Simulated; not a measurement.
# Kick test of a cell of BiS2

It was relaxed at this level from a Materials Project cell.

These are results of DFT PBE, scalar-relativistic, plane waves, PAW, not measurements. Plane waves to 420 eV, a k mesh through Γ of 8×8×4 on the computed 12-atom cell and Gaussian smearing (0.02 eV); no spin polarisation.

The cell below (12 atoms, space group C2/m (No. 12)) is relaxed within its symmetry.

```yaml
crystal:
  lattice:
    - [7.96819, -2.04251, -0.04671]
    - [7.96819, 2.04251, -0.04671]
    - [-7.11623, 0.00000, 9.50244]
  atoms:
    - { symbol: Bi, position: [0.69993, 0.69993, 0.09660] }
    - { symbol: Bi, position: [0.61021, 0.61021, 0.39881] }
    - { symbol: Bi, position: [0.38979, 0.38979, 0.60119] }
    - { symbol: Bi, position: [0.30007, 0.30007, 0.90340] }
    - { symbol: S, position: [0.65741, 0.65741, 0.84584] }
    - { symbol: S, position: [0.20861, 0.20861, 0.34878] }
    - { symbol: S, position: [0.07895, 0.07895, 0.54077] }
    - { symbol: S, position: [0.79139, 0.79139, 0.65122] }
    - { symbol: S, position: [0.96383, 0.96383, 0.04973] }
    - { symbol: S, position: [0.92105, 0.92105, 0.45923] }
    - { symbol: S, position: [0.34259, 0.34259, 0.15416] }
    - { symbol: S, position: [0.03617, 0.03617, 0.95027] }
```

For the test it was strained at random (σ = 1.5 % a component), the atoms were moved at random (σ = 0.05 Å), and all was relaxed again on a coarse 4×4×4 mesh (in the run’s order of axes) with 0.10 eV smearing, with no symmetry imposed.

No dispersion correction is applied, so the spacing and binding between layers, chains or molecules are poorly described. These runs have no spin–orbit coupling, which can matter for Bi.

Problem. Does it come back?

Solution. It returns, within 1 meV/atom of the unmoved cell on that mesh and with the same symmetry when read at 0.1 Å (P-1 at 0.01 Å, so small strains and shifts remain). No instability shows in this cell; modes of other wave vectors, which need another repeat, aren't tested.

Wall time of the runs with 12 atoms in the input, where recorded: PBE single point, 10 s; PBE cell relaxation (2 runs), 2.2 to 4.1 min each. They ran on 4 threads of Intel Xeon Platinum 8259CL (Skylake/Cascade Lake). Launch command: `dft run input.yaml --threads 4 --pin off --max-ram 8192MiB --backend cpu --events-out ev --progress --plain --runs-dir out`. The times give a sense of scale, and aren't a controlled comparison. The hosts were shared, so the times are rough. The program was a development build.
